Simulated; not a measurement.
BiSe (space group Fm-3m) relaxed with several functionals (plane waves to 420 eV, scalar-relativistic PAW, no spin-orbit coupling, symmetry kept). The database cell has 29.22 Å³/atom; its temperature or method isn't stated, so the comparison with it is no error of the functional. No moments.

| functional | conventional cell | V (Å³/atom) | against the database cell (%) | gap on mesh (eV) | largest moment (μB) |
| --- | --- | --- | --- | --- | --- |
| PBE | a = 6.160 Å, b = 6.160 Å, c = 6.160 Å, α = 90.00°, β = 90.00°, γ = 90.00° | 29.22 | 0.0 | 0.00 | 0.00 |
| LDA | a = 6.016 Å, b = 6.016 Å, c = 6.016 Å, α = 90.00°, β = 90.00°, γ = 90.00° | 27.22 | -6.9 | 0.00 | 0.00 |
| PBE+D3(BJ) | a = 6.077 Å, b = 6.077 Å, c = 6.077 Å, α = 90.00°, β = 90.00°, γ = 90.00° | 28.06 | -4.0 | 0.00 | 0.00 |

Spin polarisation was left out, and a magnetic state may lie lower.

Time and hardware: 3 of the runs behind this (inputs of 2 atoms) needed 10 to 11 s of wall time each, on one thread of Arm Neoverse V1 or Intel Xeon 6975P-C (Granite Rapids). The hosts were shared, so the times are rough. The program was a development build.
